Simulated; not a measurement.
NbC (Niobocarbide):

```
Nb C
1.0
     0.00000    2.23455    2.23455
     2.23455    0.00000    2.23455
     2.23455    2.23455    0.00000
Nb C
1 1
Direct
  0.00000 0.00000 0.00000
  0.50000 0.50000 0.50000
```

Program: an electronic-structure code. Alike in all runs: task band structure; potentials or basis built-in PAW; cell as given; cutoff (eV) 420; smearing fermi-dirac 0.05 eV.

Q: Order these runs on this cell by their pressure, lowest first.
A. level PBEsol; spin SOC, no magnetisation; k mesh 7 × 7 × 7
B. level LDA; spin off; k mesh 10 × 10 × 10
C. level revPBE; spin off; k mesh 10 × 10 × 10
D. level PBE; spin off; k mesh 10 × 10 × 10

A: B (-9.0 GPa), A (-4.0 GPa), D (3.2 GPa), C (5.9 GPa).

Caveats: the PAW data sets come from PBE, with cores solved anew for the run's functional, which leaves a small shift of forces and pressure (some runs).

Cost: 4 timed runs behind this (inputs of 2 atoms) took 0.99 to 5.9 s of wall time each, on 2 threads of Arm Neoverse V2. The hosts were shared, so the times are rough. The program was a development build.
